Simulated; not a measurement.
**Does relaxation matter for the field gradients of Cs3As with a Cs vacancy?**

Start: a cell of Cs3As (space group P6_3cm) built from a computed structure from the Materials Project (it need not be an observed phase), with all atoms left at the host's positions.

Space group Cm (No. 8); a = 10.8583, b = 18.8071, c = 11.2922 Å.

```
site  Wyckoff  site symmetry       x       y       z
 Cs1       4b              1  0.3148  0.3148  0.0098
 Cs3       4b              1  0.6852  0.3148  0.5098
 Cs5       2a              m  0.3705  0.0000  0.0098
 Cs6       2a              m  0.7101  0.0000  0.1794
 Cs7       4b              1  0.3551  0.3551  0.6794
 Cs9       4b              1  0.6449  0.3551  0.1794
Cs11       2a              m  0.2899  0.0000  0.6794
Cs12       2a              m  0.0000  0.0000  0.4283
Cs13       2a              m  0.0000  0.0000  0.9283
Cs14       4b              1  0.5000  0.1667  0.2908
Cs15       4b              1  0.0000  0.3333  0.7908
As18       4b              1  0.8366  0.1634  0.3455
As19       2a              m  0.6732  0.0000  0.8455
As20       4b              1  0.1634  0.1634  0.8455
As22       2a              m  0.3268  0.0000  0.3455
```

One atom of each set is listed; the run and its k-mesh use a cell of 23 atoms with edges of 10.86, 10.86, 11.29 Å.

Level of theory: DFT, PBE, plane waves and PAW, scalar-relativistic, 420 eV cutoff, Γ-centred 2×2×2 k-points, Fermi–Dirac smearing 0.01 eV, cell charge -1.

The largest force at the start is 0.44 eV/Å. Relaxing the ions at fixed cell moves them by 0.671 Å at most (atom 17, Cs) and 0.326 Å rms.

```tsv
site	moved (Å)	first shell before	first shell after	V_zz before (10²¹ V/m²)	η before
Cs1	0.162	4 As at 3.77–4.24 Å, 1 Cs at 3.83 Å; also 6 Cs at 4.13–4.23 Å	4 As at 3.71–4.25 Å; also 7 Cs at 3.99–4.22 Å	-6.85	0.29
Cs6	0.322	4 As at 3.79–4.57 Å; also 7 Cs at 4.08–4.24 Å	4 As at 3.80–4.45 Å; also 7 Cs at 3.87–4.73 Å	-10.15	0.83
Cs7	0.391	4 As at 3.79–4.57 Å, 1 Cs at 3.83 Å; also 6 Cs at 4.08–4.24 Å	4 As at 3.79–4.67 Å; also 9 Cs at 3.99–5.03 Å	9.44	0.50
Cs9	0.295	4 As at 3.79–4.57 Å, 1 Cs at 3.83 Å; also 7 Cs at 4.08–4.24 Å	4 Cs at 3.83–4.16 Å, 4 As at 3.84–4.20 Å; also 4 Cs at 4.30–4.43 Å	8.79	0.63
Cs11	0.490	4 As at 3.79–4.57 Å, 1 Cs at 3.83 Å; also 6 Cs at 4.08–4.24 Å	4 As at 3.71–4.44 Å; also 9 Cs at 4.00–4.96 Å	8.42	0.93
Cs12	0.331	3 As at 3.67 Å	3 As at 3.54–3.70 Å; also 3 Cs at 3.87–4.12 Å	13.48	0.33
Cs14	0.671	3 As at 3.71 Å; also 3 Cs at 4.08 Å	3 As at 3.63–3.71 Å; also 3 Cs at 3.90–4.10 Å	13.45	0.20
Cs15	0.240	3 As at 3.71 Å; also 3 Cs at 4.08 Å	3 As at 3.62–3.79 Å; also 5 Cs at 4.06–4.14 Å	12.32	0.02
As18	0.275	10 Cs at 3.67–4.57 Å	10 Cs at 3.67–4.20 Å	2.17	0.56
As19	0.277	10 Cs at 3.67–4.57 Å	10 Cs at 3.69–4.44 Å	-2.90	0.66
As20	0.168	11 Cs at 3.67–4.57 Å	11 Cs at 3.61–4.67 Å	1.31	0.64
As22	0.266	10 Cs at 3.67–4.57 Å	10 Cs at 3.54–4.45 Å	2.01	0.45
```

Question: How do the gradients change?

Answer: 

```
site  V_zz after  η after  change of V_zz
 Cs1       -5.89     0.72           +0.96
 Cs6        6.02     0.58               –
 Cs7       10.60     0.90           +1.16
 Cs9       -4.96     0.98               –
Cs11       -7.40     0.32               –
Cs12       14.34     0.11           +0.86
Cs14       15.73     0.28           +2.28
Cs15       14.96     0.09           +2.64
As18        1.56     0.52           -0.61
As19        4.50     0.22               –
As20       -1.57     0.71               –
As22        1.89     0.42           -0.12
```

The largest change of V_zz along a kept axis is on Cs15, from 12.32 to 14.96. The whole tensor moves most on Cs11, by 6.94 along its most changed direction. In per cent, |V_zz| changes by -14 to +21 on Cs, -28 to -6 on As (all sites that start above 2, bar those whose gradient vanishes or changes sign or whose main axis turns by over 40°). Where |V_zz| stays above 0.1 and the axes keep their order, η moves most on Cs1, from 0.29 to 0.72. On Cs12, Cs14, As18 V_xx and V_yy change places (or their axes turn by over 50°), so the two values of η hide a larger change. On Cs6, Cs9, Cs11, As19, As20 the largest principal value lies along another axis in the second run, so the two V_zz can't be compared directly. The table leaves out 3 of the 15 sites, with |V_zz| up to 12.79; their tensors move by 3.60 at most along any direction. The statements above cover all sites. The host's own positions weren't relaxed first, so part of the change far from the defect can be the host's relaxation.

The run isn't spin-polarised, and a state with spin may lie lower. The defect repeats with the cell of 23 atoms, so it feels its images: sites between two images don't show the values beside a lone defect, and zeros or small values of η there can come from the images' arrangement. As and Cs carry a gradient in the pure host already, so the values there aren't the defect's effect alone. A uniform background compensates the cell's charge. The defect cell has no gap above 0.1 eV on its mesh, so the values can hang on the smearing and the k-mesh. Without spin–orbit coupling (the program notes it for Cs) the gradients can shift by some per cent, and by up to a factor of two, as the program warns.
Before: The neighbours have not yet relaxed around the defect (largest force 0.44 eV/Å), so a real crystal will differ.
After: The relaxation keeps the symmetry of the vacancy's site, so distortions that break it, Jahn–Teller ones too, aren't explored.

Of two timed runs behind this (inputs of 23 atoms), the shorter took 2.3 min of wall time and the longer 8.6 min, on one thread of Arm Neoverse V1. Launch command: `dft run input.yaml --threads 1 --pin off --max-ram 3072MiB --backend cpu --events-out ev --progress --plain --runs-dir out`. The machines were shared, so the times are rough. The program was a development build.
